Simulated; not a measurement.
Input and command of a calculation (plane waves; scalar-relativistic PAW potentials unless the input names others):

```yaml
crystal:
  lattice:
    - [3.9334121292, -0.0134610191, -0.0045263661]
    - [-0.0134610191, 4.0719976508, 0.0052742005]
    - [-0.0045263661, 0.0052742005, 4.0309848381]
  atoms:
    - { symbol: Rb, position: [-0.0020223729, 0.0069893816, 0.0022662771] }
    - { symbol: Cl, position: [0.5020223729, 0.4930106184, 0.4977337229] }
basis:
  ecutwfc: 420
kpoints:
  mp_grid: { grid: [0, 6, 6] }
hamiltonian:
  xc: pbe
scf:
  occupations: { method: gaussian, width: 0.02 }
  max_iter: 50
output:
  forces: true
  eigenvalues: true
  stress: true
```

```bash
dft run input.yaml --threads 1 --pin off --max-ram 1331MiB --backend cpu --events-out ev --progress --plain --runs-dir out
```

Q: Will this input run?

A: The program refuses it, because of a mesh with a zero (kpoints.mp_grid.grid: [6, 6, 6] → [0, 6, 6]). With the sound run's settings it is accepted.

Abridged log:
```
Error: invalid value for `kpoints.mp_grid.grid`: each dimension must be in 1..=255
```